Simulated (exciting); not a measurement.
ZrS:

```
Zr S
1.0
     0.00000    2.62500    2.62500
     2.62500    0.00000    2.62500
     2.62500    2.62500    0.00000
Zr S
1 1
Direct
  0.00000 0.00000 0.00000
  0.50000 0.50000 0.50000
```

- Program: exciting sodium
- Task: single point
- Functional: PBE
- Potentials or basis: all-electron LAPW+lo, shipped species files, valence relativity iora*
- rgkmax: 7
- k mesh: 9 × 9 × 9
- Occupations: fermi-dirac, width 0.05 eV
- Spin: no spin polarisation
- gmaxvr (cutoff of density and potential): 14 1/bohr
- lmaxapw (and lmaxmat): 10
- lmaxvr: 8
- nempty: 14
- Valence relativity: iora*
- epsengy: 1e-06 Ha
- epspot: 1e-06 Ha
- maxscl: 80
- Muffin-tin radii: Zr 2.29, S 1.9 bohr

On this cell: largest force zero by symmetry; band gap on the k mesh none (metal or under the smearing width).

The same run follows on a disturbed copy (atoms moved at random, drawn with an rms of 0.05 Å):

```xyz
2
Lattice="0.0000 2.6250 2.6250 2.6250 0.0000 2.6250 2.6250 2.6250 0.0000" Properties=species:S:1:pos:R:3 pbc="T T T"
Zr    0.0001   -0.0236    0.0543
S     2.5906    2.6158    2.6113
```

**Question.** What does the disturbed cell give?

**Answer.** The energy (extrapolated to zero smearing) moves by +6.9 meV/atom; largest force 0.373 eV/Å; band gap on the k mesh none (metal or under the smearing width).

Forces on the atoms (eV/Å):
```
Zr  -0.160  0.066 -0.331
S    0.160 -0.066  0.331
```

Caveats: the free energy is that total less TS from the occupations.

Of two timed runs behind this (PBE single point; inputs of 2 atoms), the shorter took 33 s of wall time and the longer 6.5 min, on one thread of AMD EPYC 9R45 (Zen 5). Launch command: `OMP_NUM_THREADS=1 exciting_smp`. The hosts were shared, so the times are rough.
